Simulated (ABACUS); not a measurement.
SiO2: equation of state with LDA

The system is SiO2.

```
CELL_PARAMETERS angstrom
4.23317 0.00000 0.00000
0.00000 4.23317 0.00000
0.00000 0.00000 2.69349
ATOMIC_POSITIONS crystal
Si 0.00000 0.00000 0.00000
Si 0.50000 0.50000 0.50000
O 0.80684 0.19316 0.50000
O 0.30684 0.30684 0.00000
O 0.19316 0.80684 0.50000
O 0.69316 0.69316 0.00000
```

The cell comes from a database or a generator and needn't be the stable form of this composition.

```yaml
Program: ABACUS 3.10.1
Task: equation of state
Functional: LDA
Potentials_or_basis: PseudoDojo NC SR 0.4.1 LDA stringent
Cutoff: 1252 eV
Density_cutoff: 5007 eV
Basis: plane waves
k_mesh: 5 × 5 × 8
Occupations: fermi-dirac, width 0.05 eV
Spin: no spin polarisation
Radial_cutoff_of_the_potentials_pseudo_rcut: 7 bohr
SCF_threshold_on_the_density: 1e-08
Max_SCF_steps: 100
Eigensolver: dav
Mixing: broyden
Mixing_share: 0.7
Symmetry_key: 1
Bands: 20
```

* Equilibrium volume: 7.65 Å³/atom
* Bulk modulus at fixed shape and positions: 333 GPa
* Pressure derivative of the bulk modulus: 4.2 (rough: it moves with the points fitted)

Energy against volume, from the lowest point:
```csv
volume (Å³/atom),energy (meV/atom)
7.562,0.00
7.884,5.97
8.205,36.08
8.527,85.66
```

All runs of the series together: 35 s on 4 threads of Intel(R) Xeon(R) 6975P-C (Granite Rapids), on a shared host.

Caveat: the cell was scaled at fixed shape and fractional positions, which overstates the stiffness of a crystal with free parameters, most of all of layers and chains.
